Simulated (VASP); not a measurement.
# NiO2 (C2/m) in VASP: a series of runs

One crystal, NiO2, is run at these levels: HSE06; tasks: single point.

Everything below comes from runs of VASP 6.6.1. Logs are shortened: lines on timing, memory, paths and dates and some standing lists are left out, and cuts for length are marked.

### 1 The structure

Symmetry: C2/m, No. 12, monoclinic system. The conventional cell has a = 4.875 Å, b = 2.814 Å, c = 4.802 Å, α = 90.00°, β = 109.55°, γ = 90.00°. Ni (site symmetry 2/m) is surrounded by 6 O at 1.92 to 1.95 Å. O (site symmetry m) has 3 Ni at 1.92 to 1.95 Å as nearest neighbours.

### 2 Single point, HSE06, collinear spin, ferromagnetic start

POSCAR reads:

```
NiO2
1.0
    2.4376995600     -1.4070497400      0.0000000000
    2.4376995600      1.4070497400      0.0000000000
   -3.2146394200      0.0000000000      9.0506183600
Ni O
2 4
Direct
    0.0000000000      0.0000000000      0.0000000000
    0.0000000000      0.0000000000      0.5000000000
    0.7380000000      0.7380000000      0.1155000000
    0.2620000000      0.2620000000      0.3845000000
    0.7380000000      0.7380000000      0.6155000000
    0.2620000000      0.2620000000      0.8845000000
```

INCAR.step1 reads:

```
SYSTEM = NiO2
PREC = Accurate
ENCUT = 450
EDIFF = 1E-5
ISMEAR = 0
SIGMA = 0.05
LREAL = .False.
LASPH = .True.
NELM = 150
ALGO = Normal
ISIF = 2
LWAVE = .True.
LCHARG = .False.
ISPIN = 2
MAGMOM = 1 1 0 0 0 0
LORBIT = 11
LMAXMIX = 4
NBANDS = 35
GGA = PE
```

INCAR.step2 reads:

```
SYSTEM = NiO2
PREC = Accurate
ENCUT = 450
EDIFF = 1E-7
ISMEAR = 0
SIGMA = 0.05
LREAL = .False.
LASPH = .True.
NELM = 150
ALGO = Normal
ISIF = 2
LWAVE = .False.
LCHARG = .False.
ISPIN = 2
MAGMOM = 1 1 0 0 0 0
LORBIT = 11
LMAXMIX = 4
GGA = PE
LHFCALC = .True.
HFSCREEN = 0.2
PRECFOCK = Fast
NBANDS = 35
ISTART = 1
```

KPOINTS reads:

```
Automatic mesh
0
Gamma
  4 4 2
  0 0 0
```

Potentials or basis: VASP PAW PBE potentials, release 64 (Ni, O).

Started as:

```console
> cat potpaw_PBE.64/Ni/POTCAR potpaw_PBE.64/O/POTCAR > POTCAR
> cp INCAR.step1 INCAR
> mpirun -np 1 vasp_std > vasp.out
> cp INCAR.step2 INCAR
> mpirun -np 1 vasp_std > vasp.out
```

OUTCAR:

```text
SYSTEM = NiO2
   PREC = Accurate
   ENCUT = 450
   EDIFF = 1E-7
   ISMEAR = 0
   LREAL = .False.
   LASPH = .True.
   NELM = 150
   ISIF = 2
   ISPIN = 2
   LORBIT = 11
   GGA = PE
   LHFCALC = .True.
   HFSCREEN = 0.2
   PRECFOCK = Fast
   ISTART = 1

 ion  position               nearest neighbor table
   1  0.000  0.000  0.000-   3 1.92   3 1.92   6 1.92   6 1.92   3 1.95   6 1.95
   2  0.000  0.000  0.500-   5 1.92   5 1.92   4 1.92   4 1.92   4 1.95   5 1.95
   3  0.738  0.738  0.115-   1 1.92   1 1.92   1 1.95
   4  0.262  0.262  0.385-   2 1.92   2 1.92   2 1.95
   5  0.738  0.738  0.615-   2 1.92   2 1.92   2 1.95
   6  0.262  0.262  0.885-   1 1.92   1 1.92   1 1.95

  Warning from LATTYP: Got some problem with cell dimensions!
  Tried to take original basis but could not verify dimensions!
  LATTYP: Found a base centered monoclinic cell.
 ALAT       =     4.8753991200
 B/A-ratio  =     0.5772039193
 C/A-ratio  =     1.8873796203
 COS(beta)  =    -0.1804834408

  Lattice vectors:

 A1 = (  -2.4376995600,   1.4070497400,   0.0000000000)
 A2 = (  -2.4376995600,  -1.4070497400,   0.0000000000)
 A3 = (   1.6607597000,  -0.0000000000,   9.0506183600)

Analysis of symmetry for initial positions (statically):
=====================================================================
 Subroutine PRICEL returns following result:

  LATTYP: Found a base centered monoclinic cell.
 ALAT       =     4.8753991200
 B/A-ratio  =     0.5772039193
 C/A-ratio  =     0.9850025755
 COS(beta)  =    -0.3346992427
[... 12 lines left out ...]
 Subroutine GETGRP returns: Found  4 space group operations
 (whereof  4 operations were pure point group operations)
 out of a pool of  4 trial point group operations.

The static configuration has the point symmetry C_2h.

Analysis of symmetry for dynamics (positions and initial velocities):
=====================================================================
 Subroutine PRICEL returns following result:

  LATTYP: Found a base centered monoclinic cell.
 ALAT       =     4.8753991200
 B/A-ratio  =     0.5772039193
 C/A-ratio  =     0.9850025755
 COS(beta)  =    -0.3346992427
[... 12 lines left out ...]
 Subroutine GETGRP returns: Found  4 space group operations
 (whereof  4 operations were pure point group operations)
 out of a pool of  4 trial point group operations.

The dynamic configuration has the point symmetry C_2h.

Analysis of structural, dynamic, and magnetic symmetry:
=====================================================================
 Subroutine PRICEL returns following result:

  LATTYP: Found a base centered monoclinic cell.
 ALAT       =     4.8753991200
 B/A-ratio  =     0.5772039193
 C/A-ratio  =     0.9850025755
 COS(beta)  =    -0.3346992427
[... 12 lines left out ...]
 Subroutine GETGRP returns: Found  4 space group operations
 (whereof  4 operations were pure point group operations)
 out of a pool of  4 trial point group operations.

The overall configuration has the point symmetry C_2h.

 Subroutine INISYM returns: Found  4 space group operations
 (whereof  4 operations are pure point group operations),
 and found     2 'primitive' translations

----------------------------------------------------------------------------------------

                                     Primitive cell

  volume of cell :      31.0433

  direct lattice vectors                    reciprocal lattice vectors
     2.437699560 -1.407049740  0.000000000     0.205111412 -0.355353465  0.072852396
     2.437699560  1.407049740  0.000000000     0.205111412  0.355353465  0.072852396
    -1.607319710  0.000000000  4.525309180     0.000000000  0.000000000  0.220979376

  length of vectors
     2.814634633  2.814634633  4.802280690     0.416718428  0.416718428  0.220979376

  position of ions in fractional coordinates (direct lattice)
     0.000000000  0.000000000  0.000000000
     0.738000000  0.738000000  0.231000000
     0.262000000  0.262000000  0.769000000

  ion indices of the primitive-cell ions
   primitive index   ion index
[... 48 lines left out ...]
   total plane-waves  NPLWV =  28000
   dimension x,y,z NGX =    20 NGY =   20 NGZ =   70
   dimension x,y,z NGXF=    40 NGYF=   40 NGZF=  140
   ions per type =               2   4
   NGX,Y,Z   is equivalent  to a cutoff of  11.81, 11.81, 12.12 a.u.
   NGXF,Y,Z  is equivalent  to a cutoff of  23.63, 23.63, 24.23 a.u.
 SYSTEM =  NiO2
   PREC   = accura    normal or accurate (medium, high low for compatibility)
   ISTART =      1    job   : 0-new  1-cont  2-samecut
   ICHARG =      0    charge: 1-file 2-atom 10-const
   ISPIN  =      2    spin polarized calculation?
   LNONCOLLINEAR =      F non collinear calculations
   LSORBIT =      F    spin-orbit coupling
   LASPH  =      T    aspherical Exc in radial PAW
   ENCUT  =  450.0 eV  33.07 Ry    5.75 a.u.   4.87  4.87 16.61*2*pi/ulx,y,z
   NELM   =    150;   NELMIN=  2; NELMDL=  0     # of ELM steps
   EDIFF  = 0.1E-06   stopping-criterion for ELM
   LREAL  =      F    real-space projection
   EDIFFG = 0.1E-05   stopping-criterion for IOM
   NSW    =      0    number of steps for IOM
   IBRION =     -1    ionic relax: 0-MD 1-quasi-New 2-CG
   NFREE  =      0    steps in history (QN), initial steepest desc. (CG)
   ISIF   =      2    stress and relaxation
   ISYM   =      3    0-nonsym 1-usesym 2-fastsym
   POTIM  = 0.5000    time-step for ionic-motion
   TEBEG  =    0.0;   TEEND  =   0.0 temperature during run
   PSTRESS=    0.0 pullay stress
   NELECT =      44.0000    total number of electrons
   NUPDOWN=      -1.0000    fix difference up-down
   EMIN   =  10.00;   EMAX   =-10.00  energy-range for DOS
   EFERMI =   0.00;   METHOD = LEGACY
   ISMEAR =     0;   SIGMA  =   0.05  broadening in eV -4-tet -1-fermi 0-gaus
   EFERMI_NEDOS =   21; number of points for ismear=-14 and -15
   IALGO  =     38    algorithm
   IMIX   =      1    mixing-type and parameters
     AMIX     =   0.40;   BMIX     =  1.00
     AMIX_MAG =   1.60;   BMIX_MAG =  1.00
  volume/ion in A,a.u.               =      10.35        69.83
  Fermi-wavevector in a.u.,A,eV,Ry     =   1.459575  2.758197 28.985298  2.130359
  Thomas-Fermi vector in A             =   2.576126
   LORBIT       =     11    0 simple, 1 ext, 2 COOP (PROOUT), +10 PAW based schemes
   GGA     = PE    functional components
   LHFCALC =     T    Hartree Fock is set to
   PRECFOCK=fast      Normal, Fast or Accurate (Low or Medium for compatibility)
   ENCUT4O =  -1.0   cutoff for four orbital integrals eV
   NKREDX  =     1    reduce k-point grid by
   NKREDY  =     1    reduce k-point grid by
   NKREDZ  =     1    reduce k-point grid by
   AEXX    =    0.2500 exact exchange contribution
   HFSCREEN=    0.2000 screening length (either q_TF or 0.3 A-1)
   HFSCREENC=   0.2000 screening length for correlation (either q_TF or 0.3 A-1)
   ENCUTFOCK=  -1.0 apply spherical cutoff to Coloumb kernel
   IVDW    =     0    specifies the selected vdW correction
   LEPSILON=     F    determine dielectric tensor
   LRPA    =     F    only Hartree local field effects (RPA)
 spin polarized calculation
 Gauss-broadening in eV      SIGMA  =   0.05
  energy-cutoff  :      450.00
  volume of cell :       62.09
 maximum number of plane-waves:      1366
  NGX = 12; NGY = 12; NGZ = 40

 number of electron      44.0000037 magnetization      -0.0000000

 number of electron      44.0000037 magnetization       0.0000000

 Free energy of the ion-electron system (eV)
  ---------------------------------------------------
  ext. energy  EPLUGINS =         0.00000000
  ---------------------------------------------------
  free energy    TOTEN  =       -43.98104343 eV

  energy without entropy =      -43.98104343  energy(sigma->0) =      -43.98104343

 E-fermi :   1.6944     XC(G=0):  -9.0253

 val. band max:        1.4540961675   @ k =   0.0000   0.0000   0.0000
 cond. band min:       3.4785951085   @ k =   0.2500   0.2500   0.0000
 fundamental gap:      2.0244989409
 Fermi energy:         1.6944255975

 spin component 1

 k-point     1 :       0.0000    0.0000    0.0000
  band No.  band energies     occupation
      1     -19.0442      1.00000
      2     -18.8001      1.00000
      3     -17.3186      1.00000
      4     -16.9539      1.00000
      5      -5.0268      1.00000
      6      -4.2594      1.00000
[... 507 lines left out ...]
     33      19.7188      0.00000
     34      19.7188      0.00000
 Fermi energy:         1.6944255975

 spin component 2

 k-point     1 :       0.0000    0.0000    0.0000
  band No.  band energies     occupation
      1     -19.0442      1.00000
      2     -18.8001      1.00000
      3     -17.3186      1.00000
      4     -16.9539      1.00000
      5      -5.0268      1.00000
      6      -4.2594      1.00000
[... 507 lines left out ...]
     33      19.7188      0.00000
     34      19.7188      0.00000
 [bands above 34 left out]

------------------------ aborting loop because EDIFF is reached ----------------------------------------

  FORCE on cell =-STRESS in cart. coord.  units (eV):
  Direction    XX          YY          ZZ          XY          YZ          ZX
  --------------------------------------------------------------------------------------
  -------------------------------------------------------------------------------------
  Total       -8.3979715     -7.7076157     -9.7621370      0.0000000      0.0000000      1.1076100
  in kB     -216.7140659   -198.8990731   -251.9170730      0.0000000      0.0000000     28.5824573
  external PRESSURE =    -222.5100707 kB  Pullay stress =       0.0000000 kB

 VOLUME and BASIS-vectors are now :
 -----------------------------------------------------------------------------
  energy-cutoff  :      450.00
  volume of cell :       62.09
      direct lattice vectors                 reciprocal lattice vectors
     2.437699560 -1.407049740  0.000000000     0.205111412 -0.355353465  0.072852396
     2.437699560  1.407049740  0.000000000     0.205111412  0.355353465  0.072852396
    -3.214639420  0.000000000  9.050618360     0.000000000  0.000000000  0.110489688

 POSITION                                       TOTAL-FORCE (eV/Angst)
 -----------------------------------------------------------------------------------
      0.00000      0.00000      0.00000         0.000000     -0.000000     -0.000000
     -1.60732      0.00000      4.52531         0.000000      0.000000     -0.000000
      3.22675      0.00000      1.04535         0.272767      0.000000     -2.529066
      0.04133      0.00000      3.47996        -0.272767      0.000000      2.529066
      1.61943      0.00000      5.57066         0.272767      0.000000     -2.529066
     -1.56599      0.00000      8.00527        -0.272767      0.000000      2.529066
 -----------------------------------------------------------------------------------
    total drift:                                0.000001      0.000000     -0.000007

  FREE ENERGIE OF THE ION-ELECTRON SYSTEM (eV)
  ---------------------------------------------------
  free  energy   TOTEN  =       -43.9810434253 eV

  energy  without entropy=      -43.9810434253  energy(sigma->0) =      -43.98104343

 total charge

# of ion       s       p       d       tot
------------------------------------------
    1        0.466   0.718   8.076   9.260
    2        0.466   0.718   8.076   9.260
    3        1.608   3.298   0.000   4.906
    4        1.608   3.298   0.000   4.906
    5        1.608   3.298   0.000   4.906
    6        1.608   3.298   0.000   4.906
--------------------------------------------------
tot          7.363  14.627  16.153  38.142

 magnetization (x)

# of ion       s       p       d       tot
------------------------------------------
    1       -0.000  -0.000  -0.000  -0.000
    2       -0.000  -0.000  -0.000  -0.000
    3       -0.000   0.000   0.000   0.000
    4       -0.000   0.000   0.000   0.000
    5       -0.000   0.000   0.000   0.000
    6       -0.000   0.000   0.000   0.000
--------------------------------------------------
tot         -0.000   0.000  -0.000  -0.000
```

It took 31 min on 1 thread of Intel Xeon 6975P-C (Granite Rapids), shared host; peak memory 0.31 GiB.

Results:

```yaml
Free_energy: -43.9810 eV
Largest_force: 2.544 eV/Å
Band_gap_on_the_k_mesh: 2.02 eV
Net_moment: 0.00 μB per cell
Valence_electrons_inside_the_program's_atomic_spheres: Ni 9.26; O 4.91
```

Forces on the atoms (eV/Å):
```
Ni   0.000  0.000  0.000
Ni   0.000  0.000  0.000
O    0.273  0.000 -2.529
O   -0.273  0.000  2.529
O    0.273  0.000 -2.529
O   -0.273  0.000  2.529
```

Caveat: the k mesh is coarse (spacing up to 0.65 Å⁻¹), so the values aren't converged, least of all with exact exchange; the cutoff is under 1.25 times the usual one of these potentials, so pressure, stress and relaxed cells hold a basis-set (Pulay) error; the PAW data sets were made with another functional, which shifts forces and pressure a little. A k mesh can miss the band edges.

### 3 Single point, HSE06, collinear spin, antiferromagnetic start

POSCAR is that of step 2.

INCAR.step1 reads:

```
SYSTEM = NiO2
PREC = Accurate
ENCUT = 450
EDIFF = 1E-5
ISMEAR = 0
SIGMA = 0.05
LREAL = .False.
LASPH = .True.
NELM = 100
ALGO = Normal
ISIF = 2
LWAVE = .True.
ISPIN = 2
MAGMOM = 1 -1 0 0 0 0
LORBIT = 11
LMAXMIX = 4
NBANDS = 35
GGA = PE
```

INCAR.step2 reads:

```
SYSTEM = NiO2
PREC = Accurate
ENCUT = 450
EDIFF = 1E-6
ISMEAR = 0
SIGMA = 0.05
LREAL = .False.
LASPH = .True.
NELM = 100
ALGO = Normal
ISIF = 2
LWAVE = .False.
LCHARG = .True.
ISPIN = 2
MAGMOM = 1 -1 0 0 0 0
LORBIT = 11
LMAXMIX = 4
GGA = PE
LHFCALC = .True.
HFSCREEN = 0.2
PRECFOCK = Fast
LELF = .True.
LVHAR = .True.
NBANDS = 35
ISTART = 1
```

KPOINTS reads:

```
regular mesh
0
Gamma
  4 4 2
  0 0 0
```

Potentials or basis: VASP PAW PBE potentials, release 64 (Ni, O).

Started as:

```console
> cat potpaw_PBE.64/Ni/POTCAR potpaw_PBE.64/O/POTCAR > POTCAR
> cp INCAR.step1 INCAR
> mpirun -np 1 vasp_std > vasp.out
> cp INCAR.step2 INCAR
> mpirun -np 1 vasp_std > vasp.out
```

Run time: 30 min. Hardware: 1 thread of AMD EPYC 9R45 (Zen 5), shared host; peak memory 0.29 GiB.

The run converged. Its results:

| Property | Result |
| --- | --- |
| Free energy | -43.9810 eV |
| Largest force | 2.543 eV/Å |
| Band gap on the k mesh | 2.02 eV |
| Net moment | 0.00 μB per cell |
| Valence electrons inside the program's atomic spheres | Ni 9.26; O 4.91 |

Forces on the atoms (eV/Å):
```
Ni   0.000  0.000  0.000
Ni   0.000  0.000  0.000
O    0.273  0.000 -2.529
O   -0.273  0.000  2.529
O    0.273  0.000 -2.529
O   -0.273  0.000  2.529
```

Levels at points of the mesh, in eV from the valence-band top:
Spin up:
```tsv
k point	band 18	band 19	band 20	band 21	band 22	band 23	band 24	band 25	band 26	band 27
(0.00, 0.00, 0.00)	-0.57	-0.46	-0.45	-0.37	0.00	3.16	3.22	3.33	3.41	9.36
(0.50, 0.00, 0.00)	-2.08	-2.07	-1.96	-1.83	-1.44	2.71	3.11	3.16	3.29	13.38
(0.50, 0.50, 0.00)	-2.09	-2.09	-1.88	-1.72	-1.40	2.62	3.11	3.23	3.41	13.32
(0.00, 0.00, 0.50)	-0.59	-0.51	-0.51	-0.41	-0.41	3.19	3.19	3.37	3.37	10.13
(0.50, 0.00, 0.50)	-2.26	-1.97	-1.97	-1.63	-1.63	2.93	2.93	3.20	3.20	13.89
(0.50, 0.50, 0.50)	-2.22	-1.99	-1.99	-1.54	-1.54	2.86	2.86	3.32	3.32	13.87
```
Spin down:
```tsv
k point	band 19	band 20	band 21	band 22	band 23	band 24	band 25	band 26
(0.00, 0.00, 0.00)	-0.46	-0.45	-0.37	0.00	3.16	3.22	3.33	3.41
(0.50, 0.00, 0.00)	-2.07	-1.96	-1.83	-1.44	2.71	3.11	3.16	3.29
(0.50, 0.50, 0.00)	-2.09	-1.88	-1.72	-1.40	2.62	3.11	3.23	3.41
(0.00, 0.00, 0.50)	-0.51	-0.51	-0.41	-0.41	3.19	3.19	3.37	3.37
(0.50, 0.00, 0.50)	-1.97	-1.97	-1.63	-1.63	2.93	2.93	3.20	3.20
(0.50, 0.50, 0.50)	-1.99	-1.99	-1.54	-1.54	2.86	2.86	3.32	3.32
```

Caveat: the k mesh is coarse (spacing up to 0.65 Å⁻¹), so the values aren't converged, least of all with exact exchange; the cutoff is under 1.25 times the usual one of these potentials, so pressure, stress and relaxed cells hold a basis-set (Pulay) error; the PAW data sets were made with another functional, which shifts forces and pressure a little. A k mesh can miss the band edges.
